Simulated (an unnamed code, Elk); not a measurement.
**Core levels of TbSb**

```xyz
2
Lattice="0.0000 3.0905 3.0905 3.0905 0.0000 3.0905 3.0905 3.0905 0.0000" Properties=species:S:1:pos:R:3 pbc="T T T"
Tb    0.0000    0.0000    0.0000
Sb    3.0905    3.0905    3.0905
```

Atoms are numbered in the order listed.

The cell is COD entry 9008738, as deposited and not checked against the literature; nothing was relaxed.

Where the f shell is localised, expect the real compound to differ from this run without U.

Runs of this kind can end on a higher state of the open shell or of the magnetic order, so this needn't be the ground state of the method.

These are results of DFT, PBE, all-electron APW+lo, Dirac cores, scalar-relativistic bands in Elk 11.2.3 with local patches, not measurements.

Settings: a Γ-centred 9×9×9 k mesh, Fermi–Dirac smearing of 0.0544 eV, R·Kmax = 8 on the mean sphere radius, lmax = 10, spin-polarised from start moments Tb1 up, ending with a cell moment of 5.90 μB; the unnamed code's LAPW agrees with Elk's plain run of this crystal in finding no gap and within 0.2 μB a magnetic atom in the moment (where the two part, Elk's levels and gaps are left out).

Levels are Kohn–Sham eigenvalues in eV below the Fermi level. Cores are solved by the Dirac equation on point nuclei, without Breit or QED terms; the bands are scalar-relativistic. These are initial-state values: measured binding energies are usually larger (except deep s levels of the heaviest atoms), while splittings and shifts carry over better.

Tb1 (sphere radius 2.79 bohr, 63.05 e inside): 1s 51805.6, 2s 8583.0, 2p1/2 8155.6, 2p3/2 7409.0, 3s 1903.95, 3p1/2 1718.29, 3p3/2 1564.17, 3d3/2 1244.65, 3d5/2 1211.04, 4s 376.89, 4p1/2 304.13, 4p3/2 269.72, 4d3/2 149.93, 4d5/2 143.70
Sb2 (sphere radius 2.60 bohr, 49.23 e inside): 1s 30279.3, 2s 4601.3, 2p1/2 4304.1, 2p3/2 4052.3, 3s 897.41, 3p1/2 776.00, 3p3/2 729.53, 3d3/2 515.23, 3d5/2 505.57, 4s 142.85, 4p1/2 101.81, 4p3/2 93.22

Question: What are the spin–orbit splittings of the core shells of Sb2?

Answer: 2p 251.8 eV, 3p 46.5 eV, 3d 9.7 eV, 4p 8.6 eV.

Wall times with 2 atoms in the input: unnamed code, 4.9 min, on one thread (processor not recorded). Time covers all that its run computed. The unnamed code was a development build.
